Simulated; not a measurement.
# HfZn$_{2}$ under pressure: fit and missing row

HfZn$_{2}$, Fd-3m, a = 7.233 Å. The structure is a COD entry; whether it is the stable form wasn't checked. The program: PBEsol, PAW, 420 eV, Γ-centred 8×8×8 mesh on 6 atoms, Gaussian smearing 0.10 eV; no spin polarisation. Cell and atoms are relaxed at each pressure, and no other structure is tried, so the rows at high pressure may lie past a change of phase.

```
V (Å³/atom) P (GPa)
          ?    59.93
     13.332    30.00
     14.301    15.00
     14.903     7.92
     15.410     3.00
     15.767     0.00
     16.166    -2.94
```

Take V0 = 15.767 Å³/atom, fit the third-order Birch–Murnaghan form to the other rows, and predict the missing volume.

With the Eulerian strain f = ½[(V0/V)^(2/3) − 1] and y = P/[3f(1 + 2f)^(5/2)], the form is the line y = B0 + 1.5 B0 (B0′ − 4) f. Rows (f, y): 0.05916, 127.8; 0.03361, 126.4; 0.01914, 125.6; 0.00769, 125.2; -0.00826, 123.7. Means f = 0.02227, y = 125.74; Σ(Δf)² = 0.002644, ΣΔfΔy = 0.1541; the slope is their ratio. y = 124.4 + 58.27 f GPa, so B0 = 124.4 GPa and B0′ = 4 + 2 × (58.27)/(3 × 124.4) = 4.31. P = 59.93 GPa is met at f = 0.09810 (y = 130.12), so V = V0 (1 + 2f)^(−3/2) = 12.052 Å³/atom. The run gave 12.049 Å³/atom, so the fit is 0.003 Å³/atom too high, a small miss on the scale of the series. The form still works here, 91 % of the fitted range beyond its end.

The mesh isn't the same in all rows (8×8×8, 10×10×10). Spin–orbit coupling is left out, which can shift energies with elements as heavy as these.

Time and hardware: 7 of the runs behind this (inputs of 6 atoms) needed 41 to 87 s of wall time each (median 52 s), on one thread of Arm Neoverse V1. For example: PBEsol cell relaxation, 71 s. Launch command: `dft run input.yaml --threads 1 --pin off --max-ram 2560MiB --backend cpu --events-out ev --progress --plain --runs-dir out`. The hosts were shared, so the times are rough. The program was a development build.
